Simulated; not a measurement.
**KCl (Sylvite): the effect of functional**

The system is KCl (Sylvite).

```xyz
2
Lattice="0.0000 3.1254 3.1254 3.1254 0.0000 3.1254 3.1254 3.1254 0.0000" Properties=species:S:1:pos:R:3 pbc="T T T"
K     0.0000    0.0000    0.0000
Cl    3.1254    3.1254    3.1254
```

The cell isn't the ideal one: volume scaled by 0.98.

Alike in all runs:

| Property | Result |
| --- | --- |
| Program | unnamed code |
| Task | single point |
| Potentials or basis | all-electron LAPW, scalar-relativistic |
| Basis error allowed | 0.001 eV/atom |
| k mesh | 7 × 7 × 7 |
| Occupations | fermi-dirac, width 0.05 eV |
| Spin | no spin polarisation |

Q: One run gave: gap on the mesh 5.09 eV; pressure -0.1 GPa. Which functional did it use?
A. PBEsol
B. LDA
C. r2SCAN

A: A.

```csv
functional,cutoff,gap on the mesh (eV),pressure (GPa)
LDA,141 eV (chosen from the basis error),4.81,-1.7
PBEsol,142 eV (chosen from the basis error),5.09,-0.1
r2SCAN,141 eV (chosen from the basis error),5.90,0.4
```

Caveats: an odd mesh through Γ misses points on the zone boundary, where band edges often lie (some runs).

Wall time of the runs with 2 atoms in the input: PBEsol single point, 3.4 s; LDA single point, 4.6 s; r2SCAN single point, 4.9 s. They ran on one thread of Intel Xeon Platinum 8259CL (Skylake/Cascade Lake). Each time covers all that its run computed. The hosts were shared with other jobs. The program was a development build.
